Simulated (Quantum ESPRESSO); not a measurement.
NbRu3 under changes of volume

One of the cells (14.661 Å³/atom); the others are scaled copies at fixed shape and fractional positions:

```xyz
4
Lattice="3.8851 0.0000 0.0000 0.0000 3.8851 0.0000 0.0000 0.0000 3.8851" Properties=species:S:1:pos:R:3 pbc="T T T"
Ru    1.9426    0.0000    1.9426
Ru    1.9426    1.9426    0.0000
Ru    0.0000    1.9426    1.9426
Nb    0.0000    0.0000    0.0000
```

The cell comes from a database or a generator and needn't be the stable form of this composition.

```yaml
Program: Quantum ESPRESSO 7.5
Functional: PBE
Potentials_or_basis: SSSP 1.3 efficiency PBE
Cutoff: 816 eV
Density_cutoff: 5987 eV
k_mesh: 7 × 7 × 7
Occupations: fermi-dirac, width 0.05 eV
Spin: no spin polarisation
```

```csv
volume (Å³/atom),energy over the lowest point (meV/atom),pressure (GPa)
13.781,?,?
14.074,28.52,14.0
14.367,8.63,7.5
14.661,0.00,1.7
14.954,1.54,-3.5
15.247,12.16,-8.2
15.540,30.89,-12.4
```

Q: What does the run at 13.781 Å³/atom give?

A: Energy over the lowest point 61.02 meV/atom; pressure 21.3 GPa.

Worked out: A Birch-Murnaghan fit of order 3 (a polynomial in V^(-2/3)) to the other rows has its minimum at 14.76 Å³/atom with B0 = V·E''(V) = 268 GPa and B' = 4.5. It gives 61.02 meV/atom at 13.781 Å³/atom, against the run's 61.02, and -dE/dV = 21.5 GPa, against 21.3.

Energies are extrapolated to zero smearing.

Time and hardware: 7 timed runs behind this (PBE single point; inputs of 4 atoms) took 40 to 46 s of wall time each (median 44 s), on one thread of Arm Neoverse V2. Launch command: `OMP_NUM_THREADS=1 pw.x -in pw.in > pw.out`. The hosts were shared, so the times are rough.
